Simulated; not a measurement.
ZnS with a Zn vacancy — gradients around a point defect

Defect: a Zn vacancy, cell charge -2, 31 atoms; a supercell of ZnS (space group P6_3mc) built from a structure deposited in the COD, with all atoms left at the host's positions.

Space group P3m1 (No. 156); a = 7.6454, c = 12.5200 Å, γ = 120.00°.

| site | Wyckoff | site symmetry | x | y | z |
| --- | --- | --- | --- | --- | --- |
| Zn1 | 3d | .m. | 0.0000 | 0.5000 | 0.0000 |
| Zn4 | 1a | 3m. | 0.0000 | 0.0000 | 0.5000 |
| Zn5 | 3d | .m. | 0.0000 | 0.5000 | 0.5000 |
| Zn8 | 3d | .m. | 0.1667 | 0.3333 | 0.2500 |
| Zn10 | 1c | 3m. | 0.6667 | 0.3333 | 0.2500 |
| Zn12 | 3d | .m. | 0.3333 | 0.1667 | 0.7500 |
| Zn13 | 1b | 3m. | 0.3333 | 0.6667 | 0.7500 |
| S16 | 1a | 3m. | 0.0000 | 0.0000 | 0.1875 |
| S17 | 3d | .m. | 0.0000 | 0.5000 | 0.1875 |
| S20 | 1a | 3m. | 0.0000 | 0.0000 | 0.6875 |
| S21 | 3d | .m. | 0.0000 | 0.5000 | 0.6875 |
| S24 | 3d | .m. | 0.1667 | 0.3333 | 0.4375 |
| S26 | 1c | 3m. | 0.6667 | 0.3333 | 0.4375 |
| S28 | 3d | .m. | 0.3333 | 0.1667 | 0.9375 |
| S29 | 1b | 3m. | 0.3333 | 0.6667 | 0.9375 |

One atom of each set is listed.

The vacancy sits at fractional position (0.0000, 0.0000, 0.0000).

Method: Kohn–Sham DFT, PBE, plane waves and PAW, scalar-relativistic, 420 eV cutoff, Γ-centred 3×3×2 k-points, Fermi–Dirac smearing 0.01 eV, cell charge -2.

Conventions: |V_zz| ≥ |V_yy| ≥ |V_xx|, η = (V_xx − V_yy)/V_zz, C_Q = eQV_zz/h.

Moments used: Q(33S) = -69.40 mb; Q(67Zn) = 122.0 mb.

The last gradient column comes from a run on the pure host: its own cell of 8 atoms at the same lattice, PBE, 10×10×3 k-points, atoms as given. Small differences can come from the two k-meshes.

Question: What gradients do the nuclei at and around the defect feel?

Answer: The run is not spin-polarised.

| site | atoms alike | distance (Å) | V_zz (10²¹ V/m²) | η | C_Q (MHz) | V_zz (η) in the pure host |
| --- | --- | --- | --- | --- | --- | --- |
| S28 | 3 | 2.34 | -11.35 | 0.28 | 19.0 | 0.18 (0.00) |
| S16 | 1 | 2.35 | -8.67 | 0.00 | 14.5 | 0.098 (0.00) |
| Zn1 | 3 | 3.82 | 2.89 | 0.48 | 8.53 | 0.18 (0.00) |
| Zn8 | 3 | 3.83 | -1.99 | 0.41 | -5.86 | 0.007 (0.00) |
| Zn12 | 3 | 3.83 | -2.68 | 0.23 | -7.90 | 0.007 (0.00) |
| S20 | 1 | 3.91 | 0.48 | 0.00 | -0.807 | 0.098 (0.00) |
| S29 | 1 | 4.48 | 2.87 | 0.00 | -4.81 | 0.18 (0.00) |
| S17 | 3 | 4.49 | 1.23 | 0.33 | -2.06 | 0.098 (0.00) |
| Zn13 | 1 | 5.41 | -0.89 | 0.00 | -2.61 | 0.007 (0.00) |
| S26 | 1 | 7.03 | -0.51 | 0.00 | 0.863 | 0.18 (0.00) |
| Zn5 | 3 | 7.33 | -0.49 | 0.66 | -1.46 | 0.18 (0.00) |

The nearest sites are listed, then the nearest (where missing) and the farthest of each element: 11 of 15 sites, with |V_zz| up to 1.46 on the others.

Against the pure host, among the host's own atoms, the gradient tensor moves most on S28 at 2.34 Å, by 11.28 along its most changed direction (V_zz from 0.18 to -11.35, now along another axis); on Zn5, the farthest listed (7.33 Å), it moves by 0.68. On S28 and S17 the largest value lies along another axis than in the host, so the two V_zz can't be compared directly. On S16, S26 and Zn5 the defect's part outweighs the host's, and V_zz turns sign along the same axis.

The defect repeats with the cell of 31 atoms, so it feels its images. Zn1, S29, S17, Zn13, S26 and Zn5 lie about as near to a second image as to the first, so V_zz and η there (zeros too) aren't those beside a lone defect. A uniform background compensates the cell's charge. With a gap of 0.9 eV on this mesh, small gradients can still move by 0.1 × 10²¹ V/m² or more as the k-mesh gets denser. The neighbours have not yet relaxed around the defect (largest force 1.1 eV/Å), and relaxing can change the values around it severalfold.

Run times: of two timed runs behind this (inputs of 8 to 31 atoms), the shorter needed 47 s of wall time and the longer 2 min, on one thread of Arm Neoverse N1 or Arm Neoverse V2. Launch command: `dft run input.yaml --threads 1 --pin off --max-ram 3072MiB --backend cpu --events-out ev --progress --plain --runs-dir out`. The machines were shared, and the program was a development build.
